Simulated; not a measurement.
# Rb2IrF6: settings compared

The input file (plane waves):

```yaml
crystal:
  lattice:
    - [2.967502, 5.139865, 0.0]
    - [-2.967502, 5.139865, 0.0]
    - [0.0, 0.0, 4.764363]
  atoms:
    - { symbol: Ir, position: [0.0, 0.0, 0.5] }
    - { symbol: Rb, position: [0.6667, 0.6666, 0.20338] }
    - { symbol: Rb, position: [0.3333, 0.3334, 0.79662] }
    - { symbol: F, position: [0.15652, 0.15648, 0.2798] }
    - { symbol: F, position: [0.687, 0.15652, 0.2798] }
    - { symbol: F, position: [0.15648, 0.687, 0.2798] }
    - { symbol: F, position: [0.313, 0.84352, 0.7202] }
    - { symbol: F, position: [0.84352, 0.84348, 0.7202] }
    - { symbol: F, position: [0.84348, 0.313, 0.7202] }
  symmetry: { tolerance: 0.0003 }
kpoints:
  mp_grid: { grid: [4, 4, 4], shift: [0, 0, 0] }
magnetization:
  spin_polarized: false
scf:
  occupations: { method: fermi_dirac, width: 0.1326 }
hamiltonian:
  pseudopotentials: { kind: paw }
  xc: pbe
basis:
  ecutwfc: 420
output:
  forces: true
  stress: true
  eigenvalues: true
  write_density: true
  write_potential: true
  elf: true
  volumetric_format: npy
```

The command:

```bash
dft run input.yaml --threads 1 --pin off --max-ram 2560MiB --backend cpu --events-out ev --progress --plain --runs-dir out
```

Origin of the cell: a database entry, scaled a little.

Output of this run (shortened):

```
SCF iter   1: F=—  HF=-23323.249876 eV  Δρ=1.25e-3  dr2=8.55e-4  defer=13
SCF iter   2: F=—  HF=-23323.255725 eV  Δρ=8.68e-4  dr2=5.43e-4  defer=16
SCF iter   3: F=—  HF=-23323.255549 eV  Δρ=2.22e-4  dr2=4.36e-5  defer=16
SCF iter   4: F=—  HF=-23323.255967 eV  Δρ=1.89e-4  dr2=3.37e-5  defer=16
SCF iter   5: F=—  HF=-23323.255961 eV  Δρ=8.12e-5  dr2=1.16e-5  defer=16
SCF iter   6: F=—  HF=-23323.255960 eV  Δρ=5.62e-5  dr2=6.45e-6  defer=16
SCF iter   7: F=—  HF=-23323.255959 eV  Δρ=2.25e-5  dr2=7.98e-7  defer=16
SCF iter   8: F=-23323.255959 eV  HF=-23323.255959 eV  Δρ=2.91e-6  dr2=7.32e-9
SCF 1 converged in 8 iterations: F = -23323.255959 eV  dr2 = 7.32e-9
SCF converged after 8 iterations
Free energy (F): -23323.255959 eV
Harris-Foulkes:  -23323.255959 eV  (|F-HF|=6.69e-9)
Internal energy: -23322.908474 eV  (E = F + TS)
E sigma→0 (E₀):  -23323.082217 eV
Entropy (-TS):   -0.347485 eV (-38.609 meV/atom)
Fermi energy:    5.803663 eV
--- Per-component energies (eV) ---
  E_band       = -713.009241
  E_kinetic    = 2248.638095
  E_local      = -7722.083069  (includes V_loc(G=0)·N_el)
  E_nonlocal   = 861.559112
  E_hartree    = 2893.234134
  E_xc         = -1007.235454
  E_vxc        = -1186.482371  (∫ρ·V_xc dr)
  E_paw        = -15662.109317  (= ΣΔE_a)
  E_vpaw       = -701.125469  (= ΣTr[D̂ρ^β])
  E_aug_tail   = 0.012388  (compensation charges beyond the density's cutoff)
  E_ewald      = -4934.924364
  E_smearing   = -0.347485  (= −TS)
  Σ components = -23323.255959   (vs F -23323.255959, Δ=0.00e0)
--- Forces (eV/Å), atoms counted from 1 ---
  atom   1  Ir     0.000000     0.000000     0.000000
  atom   2  Rb     0.000000     0.000000     0.033516
  atom   3  Rb    -0.000000    -0.000000    -0.033516
  atom   4  F     -0.000000     0.880138    -0.572664
  atom   5  F     -0.762222    -0.440069    -0.572664
  atom   6  F      0.762222    -0.440069    -0.572664
  atom   7  F      0.762222     0.440069     0.572664
  atom   8  F      0.000000    -0.880138     0.572664
  atom   9  F     -0.762222     0.440069     0.572664
  max |Σ_I F_I| component: 2.22e-16 eV/Å
--- Stress (GPa, compression-positive) ---
        6.737638      -0.000000       0.000000
       -0.000000       6.737638       0.000000
        0.000000       0.000000       6.074665
  P = ⅓ Tr σ = 6.5166 GPa (65.166 kbar)
```

The same input was run again with these changes:

1. `scf.initial_density.chi_scale` default → 0.0; `kpoints.mp_grid.grid` [4, 4, 4] → [6, 6, 6]
2. `scf.mixing.preconditioner` default → resta; `kpoints.mp_grid.grid` [4, 4, 4] → [3, 3, 3]
3. `scf.occupations.method` fermi_dirac → methfessel_paxton; `scf.occupations.width` 0.1326 → 0.001; `kpoints.mp_grid.shift` [0, 0, 0] → [0.5, 0.5, 0.5]; `hamiltonian.dispersion` default → d3bj
4. `basis.ecutwfc` 420 → "400 eV"

```json
{"run": "base", "end": "converged", "SCF iterations": "8", "P (GPa)": "6.52", "max force component (eV/Å)": "0.880", "gap on mesh (eV)": "–", "moment (μB)": "–", "ΔE(σ→0) (meV/atom)": "0"}
{"run": "1", "end": "converged", "SCF iterations": "9", "P (GPa)": "6.52", "max force component (eV/Å)": "0.880", "gap on mesh (eV)": "–", "moment (μB)": "–", "ΔE(σ→0) (meV/atom)": "-0.03"}
{"run": "2", "end": "converged", "SCF iterations": "6", "P (GPa)": "6.52", "max force component (eV/Å)": "0.880", "gap on mesh (eV)": "–", "moment (μB)": "–", "ΔE(σ→0) (meV/atom)": "0.05"}
{"run": "3", "end": "converged", "SCF iterations": "23", "P (GPa)": "5.07", "max force component (eV/Å)": "0.879", "gap on mesh (eV)": "–", "moment (μB)": "–", "ΔE(σ→0) (meV/atom)": "–"}
{"run": "4", "end": "converged", "SCF iterations": "8", "P (GPa)": "6.50", "max force component (eV/Å)": "0.878", "gap on mesh (eV)": "–", "moment (μB)": "–", "ΔE(σ→0) (meV/atom)": "5.81"}
```

Energies are compared only where functional, datasets, charge and starting cell are the same.

Caveats of the base run: no moments, though an odd count or open d shells may carry them; no spin-orbit coupling, though heavy elements are present; the k mesh is coarse if the cell is a metal.

Run 3: the k mesh keeps only part of the crystal's symmetry.
Run 4: the cutoff lies below the datasets' advice.

Time of the base run: 6.1 s of wall time on 1 CPU thread(s) of a shared host, from the program's own first density.
